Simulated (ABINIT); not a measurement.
# Pb (Im-3m) in ABINIT: a series of runs

The runs below take Pb through equation of state, with LDA, PBEsol, BLYP.

Everything below comes from runs of ABINIT 10.8.3 (patched build). Logs are shortened: lines on timing, memory, paths and dates and some standing lists are left out, and cuts for length are marked. The log counts tension as positive stress, the text compression.

## Step 1: The crystal as given

It takes space group Im-3m (No. 229, cubic). The conventional cell has a = 3.959 Å, b = 3.959 Å, c = 3.959 Å, α = 90.00°, β = 90.00°, γ = 90.00°. Pb (site symmetry m-3m) has 8 Pb at 3.43 Å as nearest neighbours.

This isn't the form of Pb at room conditions, which is fcc.

## Step 2: Equation of state, LDA

Contents of run.abi:

```
# Datasets: one volume each
ndtset 7
getwfk -1
scalecart1 3*0.9795861087
scalecart2 3*0.9864848297
scalecart3 3*0.9932883884
scalecart4 3*1.0000000000
scalecart5 3*1.0066227096
scalecart6 3*1.0131594038
scalecart7 3*1.0196128224

# Pseudopotentials
pp_dirpath "./"
pseudos "Pb.GGA_PBE-JTH.xml"

# Structure
acell 6.4796270145 6.4796270145 6.4796270145
rprim
    -0.5773502692     0.5773502692     0.5773502692
     0.5773502692    -0.5773502692     0.5773502692
     0.5773502692     0.5773502692    -0.5773502692
ntypat 1
znucl 82
natom 1
typat 1
xred
     0.0000000000     0.0000000000     0.0000000000

# Plane-wave basis
ecut 26.0
pawecutdg 48.0

# k points
kptopt 1
ngkpt 9 9 9
nshiftk 1
shiftk 0.0 0.0 0.0

# Exchange and correlation
ixc 7

# Bands and occupations
nband 11
occopt 3
tsmear 0.05 eV

# SCF cycle
nstep 100
tolvrs 1.0e-9

# Output
iomode 3
prtwf 1
prtden 0
prteig 0
prtebands 0
```

Potentials or basis: JTH PAW PBE v2.0.

Command:

```console
abinit run.abi > log 2>&1
```

run.abo:

```text
.Version 10.8.3 of ABINIT
 DATASET    1 : space group Im -3 m (#229); Bravais cI (body-center cubic)
================================================================================
 Values of the parameters that define the memory need for DATASET  1.
     intxc =       0    ionmov =       0      iscf =      17    lmnmax =      18
     lnmax =       6     mgfft =      30  mpssoang =       3    mqgrid =    3001
     natom =       1  nloc_mem =       2    nspden =       1   nspinor =       1
    nsppol =       1      nsym =      48    n1xccc =       1    ntypat =       1
    occopt =       3   xclevel =       1
       mpw =        1258          nfft =       27000          nkpt =          35
 PAW method is used; the additional fine FFT grid is defined by:
   mgfftf=        40    nfftf =     64000
================================================================================
================================================================================
[... 71 lines left out ...]
 DATASET    7 : space group Im -3 m (#229); Bravais cI (body-center cubic)
================================================================================
 Values of the parameters that define the memory need for DATASET  7.
     intxc =       0    ionmov =       0      iscf =      17    lmnmax =      18
     lnmax =       6     mgfft =      32  mpssoang =       3    mqgrid =    3001
     natom =       1  nloc_mem =       2    nspden =       1   nspinor =       1
    nsppol =       1      nsym =      48    n1xccc =       1    ntypat =       1
    occopt =       3   xclevel =       1
       mpw =        1433          nfft =       32768          nkpt =          35
 PAW method is used; the additional fine FFT grid is defined by:
   mgfftf=        45    nfftf =     91125
================================================================================
================================================================================

--------------------------------------------------------------------------------
------------- Echo of variables that govern the present computation ------------
--------------------------------------------------------------------------------
 -outvars: echo values of preprocessed input variables --------
            acell      6.4796270145E+00  6.4796270145E+00  6.4796270145E+00 Bohr
              amu      2.07200000E+02
             ecut      2.60000000E+01 Hartree
           getwfk          -1
              ixc           7
           jdtset        1    2    3    4    5    6    7
         kptrlatt        9    0    0      0    9    0      0    0    9
          kptrlen1     5.71261735E+01
          kptrlen2     5.75284838E+01
          kptrlen3     5.79252445E+01
          kptrlen4     5.83166431E+01
          kptrlen5     5.87028573E+01
          kptrlen6     5.90840554E+01
          kptrlen7     5.94603971E+01
            natom           1
            nband          11
           ndtset           7
            ngfft1         30      30      30
            ngfft2         30      30      30
            ngfft3         30      30      30
            ngfft4         30      30      30
            ngfft5         30      30      30
            ngfft6         32      32      32
            ngfft7         32      32      32
          ngfftdg1         40      40      40
          ngfftdg2         40      40      40
          ngfftdg3         45      45      45
          ngfftdg4         45      45      45
          ngfftdg5         45      45      45
          ngfftdg6         45      45      45
          ngfftdg7         45      45      45
             nkpt          35
            nstep         100
             nsym          48
           ntypat           1
           occopt           3
        pawecutdg      4.80000000E+01 Hartree
           prtden           0
        prtebands           0
           prteig           0
            rprim1    -5.6556430356E-01  5.6556430356E-01  5.6556430356E-01
                       5.6556430356E-01 -5.6556430356E-01  5.6556430356E-01
                       5.6556430356E-01  5.6556430356E-01 -5.6556430356E-01
            rprim2    -5.6954728199E-01  5.6954728199E-01  5.6954728199E-01
                       5.6954728199E-01 -5.6954728199E-01  5.6954728199E-01
                       5.6954728199E-01  5.6954728199E-01 -5.6954728199E-01
            rprim3    -5.7347531844E-01  5.7347531844E-01  5.7347531844E-01
                       5.7347531844E-01 -5.7347531844E-01  5.7347531844E-01
                       5.7347531844E-01  5.7347531844E-01 -5.7347531844E-01
            rprim4    -5.7735026920E-01  5.7735026920E-01  5.7735026920E-01
                       5.7735026920E-01 -5.7735026920E-01  5.7735026920E-01
                       5.7735026920E-01  5.7735026920E-01 -5.7735026920E-01
            rprim5    -5.8117389237E-01  5.8117389237E-01  5.8117389237E-01
                       5.8117389237E-01 -5.8117389237E-01  5.8117389237E-01
                       5.8117389237E-01  5.8117389237E-01 -5.8117389237E-01
            rprim6    -5.8494785453E-01  5.8494785453E-01  5.8494785453E-01
                       5.8494785453E-01 -5.8494785453E-01  5.8494785453E-01
                       5.8494785453E-01  5.8494785453E-01 -5.8494785453E-01
            rprim7    -5.8867373749E-01  5.8867373749E-01  5.8867373749E-01
                       5.8867373749E-01 -5.8867373749E-01  5.8867373749E-01
                       5.8867373749E-01  5.8867373749E-01 -5.8867373749E-01
          spgroup         229
           tolvrs      1.00000000E-09
           tsmear      1.83746611E-03 Hartree
            typat      1
           useylm           1
            znucl       82.00000

================================================================================

 chkinp: Checking input parameters for consistency, jdtset=   1.

 chkinp: Checking input parameters for consistency, jdtset=   2.

 chkinp: Checking input parameters for consistency, jdtset=   3.

 chkinp: Checking input parameters for consistency, jdtset=   4.
[... 31 lines left out ...]
 getcut: wavevector=  0.0000  0.0000  0.0000  ngfft=  30  30  30
         ecut(hartree)=     26.000   => boxcut(ratio)=   2.05910

 Fine grid specifications (used for densities):

 getcut: wavevector=  0.0000  0.0000  0.0000  ngfft=  40  40  40
         ecut(hartree)=     48.000   => boxcut(ratio)=   2.02187

--- Pseudopotential description ------------------------------------------------
- pspini: atom type   1  psp file is ./Pb.GGA_PBE-JTH.xml
 Pseudopotential format is: paw10
 basis_size (lnmax)=  6 (lmn_size= 18), orbitals=   0   0   1   1   2   2
 Spheres core radius: rc_sph= 2.40264019
 Shapefunction is BESSEL type: shapef(r,l)=aa(1,l)*jl(q(1,l)*r)+aa(2,l)*jl(q(2,l)*r)
 Radius for shape functions =  2.00872932
 Compensation charge density is not taken into account in XC energy/potential

   3.29629720E+02                                ecore*ucvol(ha*bohr**3)
--------------------------------------------------------------------------------

[... 7 lines left out ...]

     iter   Etot(hartree)      deltaE(h)  residm     nres2
 ETOT  1  -60.014396301705    -6.001E+01 2.374E+01 3.287E+00
 ETOT  2  -61.397072536473    -1.383E+00 2.746E-01 2.467E+00
 ETOT  3  -61.400542981919    -3.470E-03 1.103E-01 6.330E-01
 ETOT  4  -61.399934447382     6.085E-04 3.822E-02 1.602E-01
 ETOT  5  -61.399648630346     2.858E-04 1.803E-02 3.964E-03
 ETOT  6  -61.399663595925    -1.497E-05 1.141E-02 5.724E-03
 ETOT  7  -61.399652878210     1.072E-05 1.175E-02 3.261E-05
 ETOT  8  -61.399653352179    -4.740E-07 3.911E-03 3.912E-06
 ETOT  9  -61.399653362260    -1.008E-08 3.385E-03 1.683E-06
 ETOT 10  -61.399653359653     2.607E-09 1.231E-03 3.227E-07
 ETOT 11  -61.399653358839     8.137E-10 6.707E-04 9.158E-10
[... 1163 lines left out ...]
 Cartesian components of stress tensor (hartree/bohr^3)
  sigma(1 1)=  1.78720070E-04  sigma(3 2)=  0.00000000E+00
  sigma(2 2)=  1.78720070E-04  sigma(3 1)=  0.00000000E+00
  sigma(3 3)=  1.78720070E-04  sigma(2 1)=  0.00000000E+00

-Cartesian components of stress tensor (GPa)         [Pressure= -5.2581E+00 GPa]
- sigma(1 1)=  5.25812601E+00  sigma(3 2)=  0.00000000E+00
- sigma(2 2)=  5.25812601E+00  sigma(3 1)=  0.00000000E+00
- sigma(3 3)=  5.25812601E+00  sigma(2 1)=  0.00000000E+00

== END DATASET(S) ==============================================================
================================================================================

 -outvars: echo values of variables after computation  --------
            acell      6.4796270145E+00  6.4796270145E+00  6.4796270145E+00 Bohr
           etotal1    -6.1399653359E+01
           etotal2    -6.1399490778E+01
           etotal3    -6.1399196853E+01
           etotal4    -6.1398788100E+01
           etotal5    -6.1398282396E+01
           etotal6    -6.1397695327E+01
           etotal7    -6.1397036897E+01
            fcart1    -0.0000000000E+00 -0.0000000000E+00 -0.0000000000E+00
            fcart2    -0.0000000000E+00 -0.0000000000E+00 -0.0000000000E+00
            fcart3    -0.0000000000E+00 -0.0000000000E+00 -0.0000000000E+00
            fcart4    -0.0000000000E+00 -0.0000000000E+00 -0.0000000000E+00
            fcart5    -0.0000000000E+00 -0.0000000000E+00 -0.0000000000E+00
            fcart6    -0.0000000000E+00 -0.0000000000E+00 -0.0000000000E+00
            fcart7    -0.0000000000E+00 -0.0000000000E+00 -0.0000000000E+00
            rprim1    -5.6556430356E-01  5.6556430356E-01  5.6556430356E-01
                       5.6556430356E-01 -5.6556430356E-01  5.6556430356E-01
                       5.6556430356E-01  5.6556430356E-01 -5.6556430356E-01
            rprim2    -5.6954728199E-01  5.6954728199E-01  5.6954728199E-01
                       5.6954728199E-01 -5.6954728199E-01  5.6954728199E-01
                       5.6954728199E-01  5.6954728199E-01 -5.6954728199E-01
            rprim3    -5.7347531844E-01  5.7347531844E-01  5.7347531844E-01
                       5.7347531844E-01 -5.7347531844E-01  5.7347531844E-01
[... 9 lines left out ...]
                       5.8494785453E-01  5.8494785453E-01 -5.8494785453E-01
            rprim7    -5.8867373749E-01  5.8867373749E-01  5.8867373749E-01
                       5.8867373749E-01 -5.8867373749E-01  5.8867373749E-01
                       5.8867373749E-01  5.8867373749E-01 -5.8867373749E-01
           strten1     3.7271161835E-05  3.7271161835E-05  3.7271161835E-05
                       0.0000000000E+00  0.0000000000E+00  0.0000000000E+00
           strten2     7.0790612719E-05  7.0790612719E-05  7.0790612719E-05
                       0.0000000000E+00  0.0000000000E+00  0.0000000000E+00
           strten3     9.9761483484E-05  9.9761483484E-05  9.9761483484E-05
                       0.0000000000E+00  0.0000000000E+00  0.0000000000E+00
           strten4     1.2455641685E-04  1.2455641685E-04  1.2455641685E-04
                       0.0000000000E+00  0.0000000000E+00  0.0000000000E+00
           strten5     1.4568205909E-04  1.4568205909E-04  1.4568205909E-04
                       0.0000000000E+00  0.0000000000E+00  0.0000000000E+00
           strten6     1.6355630612E-04  1.6355630612E-04  1.6355630612E-04
                       0.0000000000E+00  0.0000000000E+00  0.0000000000E+00
           strten7     1.7872007049E-04  1.7872007049E-04  1.7872007049E-04
                       0.0000000000E+00  0.0000000000E+00  0.0000000000E+00
 Calculation completed.
```

It took 88 s on 1 thread of AMD EPYC 7R43 (Zen 3), shared host; peak memory 0.13 GiB.

Results:

| Quantity | Value |
| --- | --- |
| Equilibrium volume | 28.83 Å³/atom (rough: see the caveat) |
| Bulk modulus | 55 GPa (rough) |

Energy against volume, from the lowest point:
```
volume (Å³/atom)  energy (meV/atom)
          29.172               0.00
          29.792               4.42
          30.413              12.42
          31.034              23.54
          31.654              37.31
          32.275              53.28
          32.896              71.20
```

Caveat: pressures at fixed basis lie under the slope of the energies; the minimum lies near or beyond the end of the volumes run; the PAW data sets were made with another functional, which shifts forces and pressure a little. The run has no spin-orbit coupling, so splittings on Pb are missing.

## Step 3: Equation of state, PBEsol

run.abi, as its differences from that of step 2:

```diff
@@ -31,2 +31,3 @@
 pawecutdg 48.0
+pawxcdev 0
 
@@ -39,3 +40,3 @@
 # Exchange and correlation
-ixc 7
+ixc -116133
```

Potentials or basis: JTH PAW PBE v2.0.

Command:

```console
abinit run.abi > log 2>&1
```

Wall time 1.8 min (1 thread of AMD EPYC 7R43 (Zen 3), shared host); peak memory 0.15 GiB.

Results (log left out):

```yaml
Equilibrium_volume: 29.72 Å³/atom
Bulk_modulus: 49 GPa
Pressure_derivative_of_the_bulk_modulus: 6.0
```

Energy against volume, from the lowest point:
```
volume (Å³/atom)  energy (meV/atom)
          29.172               1.58
          29.792               0.00
          30.413               2.27
          31.034               7.93
          31.654              16.50
          32.275              27.52
          32.896              40.71
```

Caveat: pressures at fixed basis lie under the slope of the energies; the PAW data sets were made with another functional, which shifts forces and pressure a little.

## Step 4: Equation of state, BLYP

run.abi, as its differences from that of step 3:

```diff
@@ -40,3 +40,3 @@
 # Exchange and correlation
-ixc -116133
+ixc -106131
```

Potentials or basis: JTH PAW PBE v2.0.

Command:

```console
abinit run.abi > log 2>&1
```

run.abo:

```text
.Version 10.8.3 of ABINIT
 DATASET    1 : space group Im -3 m (#229); Bravais cI (body-center cubic)
================================================================================
 Values of the parameters that define the memory need for DATASET  1.
     intxc =       0    ionmov =       0      iscf =      17    lmnmax =      18
     lnmax =       6     mgfft =      30  mpssoang =       3    mqgrid =    3001
     natom =       1  nloc_mem =       2    nspden =       1   nspinor =       1
    nsppol =       1      nsym =      48    n1xccc =       1    ntypat =       1
    occopt =       3   xclevel =       2
       mpw =        1258          nfft =       27000          nkpt =          35
 PAW method is used; the additional fine FFT grid is defined by:
   mgfftf=        40    nfftf =     64000
================================================================================
================================================================================
[... 71 lines left out ...]
 DATASET    7 : space group Im -3 m (#229); Bravais cI (body-center cubic)
[... 1328 lines left out ...]
            fcart6    -0.0000000000E+00 -0.0000000000E+00 -0.0000000000E+00
            fcart7    -0.0000000000E+00 -0.0000000000E+00 -0.0000000000E+00
            rprim1    -5.6556430356E-01  5.6556430356E-01  5.6556430356E-01
                       5.6556430356E-01 -5.6556430356E-01  5.6556430356E-01
                       5.6556430356E-01  5.6556430356E-01 -5.6556430356E-01
[... 17 lines left out ...]
                       5.8867373749E-01  5.8867373749E-01 -5.8867373749E-01
           strten1    -2.6059465849E-04 -2.6059465849E-04 -2.6059465849E-04
                       0.0000000000E+00  0.0000000000E+00  0.0000000000E+00
           strten2    -2.1560486684E-04 -2.1560486684E-04 -2.1560486684E-04
                       0.0000000000E+00  0.0000000000E+00  0.0000000000E+00
           strten3    -1.7576004789E-04 -1.7576004789E-04 -1.7576004789E-04
                       0.0000000000E+00  0.0000000000E+00  0.0000000000E+00
           strten4    -1.4064947917E-04 -1.4064947917E-04 -1.4064947917E-04
                       0.0000000000E+00  0.0000000000E+00  0.0000000000E+00
           strten5    -1.0976630914E-04 -1.0976630914E-04 -1.0976630914E-04
                       0.0000000000E+00  0.0000000000E+00  0.0000000000E+00
           strten6    -8.2585170571E-05 -8.2585170571E-05 -8.2585170571E-05
                       0.0000000000E+00  0.0000000000E+00  0.0000000000E+00
           strten7    -5.8401209097E-05 -5.8401209097E-05 -5.8401209097E-05
                       0.0000000000E+00  0.0000000000E+00  0.0000000000E+00
 Calculation completed.
```

Run time: 1.8 min. Hardware: 1 thread of AMD EPYC 7R43 (Zen 3), shared host; peak memory 0.14 GiB.

What came out:

| Property | Result |
| --- | --- |
| Equilibrium volume | 35.37 Å³/atom (rough: see the caveat) |
| Bulk modulus | 23 GPa (rough) |

Energy against volume, from the lowest point:
```tsv
volume (Å³/atom)	energy (meV/atom)
29.172	109.27
29.792	80.65
30.413	56.89
31.034	37.44
31.654	21.77
32.275	9.40
32.896	0.00
```

Caveat: pressures at fixed basis lie under the slope of the energies; the minimum lies near or beyond the end of the volumes run; the PAW data sets were made with another functional, which shifts forces and pressure a little. Spin-orbit coupling is left out, which matters for the levels of Pb.
